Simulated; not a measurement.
Sr$_{2}$FeO$_{4}$: computed properties

Computed with DFT PBE, scalar-relativistic, plane waves, PAW.

Settings: cutoff 420 eV, Γ-centred mesh 12×12×8 on the computed 7-atom cell, Gaussian smearing of 0.10 eV; collinear spin from starting moments 0.0 0.0 2.9 0.0 0.0 0.4 0.4 μB.

The structure is relaxed at this level of theory with its symmetry kept, and needn't be the ground state of this composition.

```
Sr Fe O
1.0
     4.72515    0.00000    0.00000
    -2.36257    4.09210    0.00000
     0.00000    0.00000    5.39831
Sr Fe O
2 1 4
Direct
  0.33333 0.66667 0.50000
  0.66667 0.33333 0.50000
  0.00000 0.00000 0.00000
  0.00000 0.00000 0.31410
  0.00000 0.00000 0.68590
  0.33333 0.66667 0.00000
  0.66667 0.33333 0.00000
```

(1) Formation energy from the elements' standard states (uncorrected)?

(2) Kohn–Sham band gap?

(3) Density of states at the Fermi level?

(4) Orbital (Löwdin) character within 0.5 eV of the Fermi level?

(5) Bader charge by site (e)?

(6) Total moment?

(7) Moment by site (μB)?

Moments started parallel, and an antiferromagnetic order may lie lower.

Only this magnetic start was tried.

Results:

(1) -0.630 eV/atom.

(2) none (metal).

(3) 0.7 states/eV per cell.

(4) O 2p 54 %, Fe 3d 32 %, unprojected 12 %.

(5) Sr (2 in the cell) 1.47, Fe (1 in the cell) 1.51, O (2 in the cell) -1.17, O (2 in the cell) -1.06.

(6) 4.16 μB per cell.

(7) Fe3 2.67, O4 0.06, O5 0.06, O6 0.38, O7 0.38.

Another cell of Sr2FeO4 relaxed alike, in I4/mmm, lies 1.62 eV/atom lower, so this cell isn't the stable form at this level.

The cell was found from a structure generator's guess, not taken from experiment. Löwdin shares on free-atom orbitals overweight diffuse shells.

Timing: 3 of the runs behind this (inputs of 7 atoms) took 1.8 to 11 min of wall time each, on one thread of Intel Xeon Gold 6455B (Sapphire Rapids). Launch command: `dft run input.yaml --threads 1 --pin off --max-ram 2560MiB --backend cpu --events-out ev --progress --plain --runs-dir out`. The hosts were shared, so the times are rough. The program was a development build.
